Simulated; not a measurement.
## Compressing ZnPt$_{3}$: a fit and a missing row

ZnPt$_{3}$, Pm-3m, a = 3.875 Å. The structure is a COD entry; whether it is the stable form wasn't checked. The program: PBEsol, PAW, 420 eV, Γ-centred 12×12×12 mesh on 4 atoms, Gaussian smearing 0.10 eV; no spin polarisation. Symmetry fixes shape and atoms, so the cell is only scaled; pressure is positive in compression.

```tsv
V (Å³/atom)	P (GPa)
12.798	?
13.234	29.70
13.670	17.90
14.107	8.12
14.543	0.01
14.979	-6.71
15.415	-12.26
15.997	-18.16
```

Task: Take V0 = 14.543 Å³/atom, count pressures from its P0 = 0.01 GPa, fit the third-order Birch–Murnaghan form to the other rows, and predict the missing pressure.

Result: With the Eulerian strain f = ½[(V0/V)^(2/3) − 1] and y = (P − P0)/[3f(1 + 2f)^(5/2)], the form is the line y = B0 + 1.5 B0 (B0′ − 4) f. Rows (f, y): 0.03245, 260.6; 0.02107, 255.3; 0.01025, 250.7; -0.00975, 241.3; -0.01904, 236.7; -0.03078, 230.6. Means f = 0.0007000, y = 245.87; Σ(Δf)² = 0.003004, ΣΔfΔy = 1.415; the slope is their ratio. y = 245.5 + 471.2 f GPa, so B0 = 245.5 GPa and B0′ = 4 + 2 × (471.2)/(3 × 245.5) = 5.28. At V = 12.798, f = 0.04447, y = 266.45 and P = 44.00 GPa. The run gave 43.93 GPa, so the fit is 0.07 GPa too high, a small miss on the scale of the series.

Spin–orbit coupling is left out, which can shift energies with elements as heavy as these.

Wall-clock times with 4 atoms in the input, where recorded: PBEsol single point (7 runs), 9.2 to 11 s each on one thread of Arm Neoverse V2; PBEsol cell relaxation, 86 s on one thread of Arm Neoverse N1. The times give a sense of scale, and aren't a controlled comparison. The hosts were shared, and the program was a development build.
